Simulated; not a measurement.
## HfRu: what a set of calculations says

Plane-wave DFT with scalar-relativistic PAW potentials. The crystal relaxes under PBE to Pm-3m with a = 3.248 Å, 17.14 Å³/atom. No spin polarisation.

```yaml
crystal:
  lattice:
    - [3.24817, 0.00000, 0.00000]
    - [0.00000, 3.24817, 0.00000]
    - [0.00000, 0.00000, 3.24817]
  atoms:
    - { symbol: Hf, position: [0.00000, 0.00000, 0.00000] }
    - { symbol: Ru, position: [0.50000, 0.50000, 0.50000] }
```

Each line comes from a run of its own, at the level named and at that level's relaxed cell.

- Compression. PBEsol: B0 = 211 GPa, B' = 4.2.
- Elasticity. PBEsol: B = 212, G = 101, E = 261 GPa, ν = 0.29 (Hill).
- Under pressure. PBEsol: at 40 GPa the volume is 86.9 % of its rest value, relaxed within the start's symmetry (group found there: Pm-3m).

All values are for 0 K without zero-point motion.

Spin–orbit coupling is left out, which can shift energies with elements as heavy as these.

Timing: 16 of the runs behind this (inputs of 2 atoms) took 4 s to 2.3 min of wall time each (median 7.1 s), on one thread of various AMD EPYC and Arm Neoverse processors. The hosts were shared, so the times are rough. The program was a development build.
